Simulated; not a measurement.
## TaAl3: the effect of dispersion

The system is TaAl3.

```
Ta Al
1.0
    -1.92060    1.92060    4.27010
     1.92060   -1.92060    4.27010
     1.92060    1.92060   -4.27010
Ta Al
1 3
Direct
  0.50000 0.50000 0.00000
  0.25000 0.75000 0.50000
  0.75000 0.25000 0.50000
  0.00000 0.00000 0.00000
```

Alike in all runs:

```yaml
Program: an electronic-structure code
Task: relaxation of cell and atoms
Functional: PBEsol
Potentials_or_basis: built-in PAW
Cutoff: "420 eV (not typed: the program's choice for these potentials)"
k_mesh: 10 × 10 × 10
Occupations: fermi-dirac, width 0.05 eV
Spin: no spin polarisation
```

Each run relaxes the cell or the atoms first.

```tsv
dispersion	relaxed volume (Å³/atom)	relaxed volume (Å³/atom)
none	15.58	15.58
D3(BJ)	15.07	15.07
D3(BJ)-ATM	15.14	15.14
D4	?	?
```

What does the run with dispersion D4 give?

Relaxed volume 15.36 Å³/atom; relaxed volume 15.36 Å³/atom.

Caveats: the plane-wave basis is chosen anew once the cell has moved, so the energies of steps on either side of that aren't comparable; the PAW data sets come from PBE, with cores solved anew for the run's functional, which leaves a small shift of forces and pressure; pairwise dispersion overbinds metals, which lowers pressure and volume (some runs).

Timing: 4 timed runs behind this (inputs of 4 atoms) took 15 to 26 s of wall time each, on 2 threads of Intel Xeon Platinum 8488C (Sapphire Rapids). For example: PBEsol cell relaxation, 15 s; PBEsol+D4 cell relaxation, 19 s; PBEsol+D3(BJ) cell relaxation, 25 s. Each time covers all that its run computed. The hosts were shared, so the times are rough. The program was a development build.
